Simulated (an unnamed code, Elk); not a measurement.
**Bonding profile in SnTe**

```yaml
crystal:
  lattice:
    - [0.00000, 3.15650, 3.15650]
    - [3.15650, 0.00000, 3.15650]
    - [3.15650, 3.15650, 0.00000]
  atoms:
    - { symbol: Sn, position: [0.00000, 0.00000, 0.00000] }
    - { symbol: Te, position: [0.50000, 0.50000, 0.50000] }
```

Atoms are numbered in the order listed.

The cell is COD entry 9008726, as deposited and not checked against the literature; nothing was relaxed.

No spin–orbit coupling, which matters for the heavy atoms here.

The calculation used DFT, PBE, all-electron APW+lo, Dirac cores, scalar-relativistic bands (Elk 11.2.3 with local patches).

The runs use a Γ-centred 8×8×8 k mesh, Fermi–Dirac smearing of 0.0544 eV, R·Kmax = 8 on the mean sphere radius, lmax = 10, no spin polarisation; the unnamed code's LAPW agrees with Elk's plain run of this crystal within 0.15 eV in the gap (where the two part, Elk's levels and gaps are left out).

The line runs from the nucleus of Te2 to its nearest neighbour, Sn1 or a periodic image of it, 3.156 Å away.

Sphere radii: Sn 2.60, Te 2.60 bohr.

The ELF can kink where the line crosses a sphere's surface.

Rows next to the minimum are withheld:

```json
{"x (Å)": "0.107", "density (e/Å³)": "874", "ELF": "0.49"}
{"x (Å)": "0.214", "density (e/Å³)": "115", "ELF": "0.41"}
{"x (Å)": "0.321", "density (e/Å³)": "35.9", "ELF": "0.46"}
{"x (Å)": "0.428", "density (e/Å³)": "21", "ELF": "0.77"}
{"x (Å)": "0.535", "density (e/Å³)": "9.28", "ELF": "0.66"}
{"x (Å)": "0.642", "density (e/Å³)": "3.91", "ELF": "0.43"}
{"x (Å)": "0.749", "density (e/Å³)": "1.85", "ELF": "0.28"}
{"x (Å)": "0.856", "density (e/Å³)": "1.07", "ELF": "0.27"}
{"x (Å)": "0.963", "density (e/Å³)": "0.719", "ELF": "0.37"}
{"x (Å)": "1.070", "density (e/Å³)": "0.53", "ELF": "0.51"}
{"x (Å)": "1.177", "density (e/Å³)": "0.409", "ELF": "0.61"}
{"x (Å)": "2.140", "density (e/Å³)": "0.506", "ELF": "0.24"}
{"x (Å)": "2.247", "density (e/Å³)": "0.809", "ELF": "0.25"}
{"x (Å)": "2.354", "density (e/Å³)": "1.47", "ELF": "0.32"}
{"x (Å)": "2.461", "density (e/Å³)": "3.02", "ELF": "0.48"}
{"x (Å)": "2.568", "density (e/Å³)": "6.63", "ELF": "0.66"}
{"x (Å)": "2.675", "density (e/Å³)": "14.1", "ELF": "0.76"}
{"x (Å)": "2.782", "density (e/Å³)": "24.6", "ELF": "0.62"}
{"x (Å)": "2.889", "density (e/Å³)": "46.8", "ELF": "0.19"}
{"x (Å)": "2.996", "density (e/Å³)": "374", "ELF": "0.77"}
```

(1) Where is the density lowest on the line, and how low?

Results:

(1) 0.22 e/Å³, about 1.66 Å from Te2, where the ELF is 0.41.

Wall-clock times with 2 atoms in the input: unnamed code, 46 s, on one thread of Arm Neoverse V2 or Intel Xeon Platinum 8259CL (Skylake/Cascade Lake), where recorded. Some hosts were shared, so the times are rough. The unnamed code was a development build.
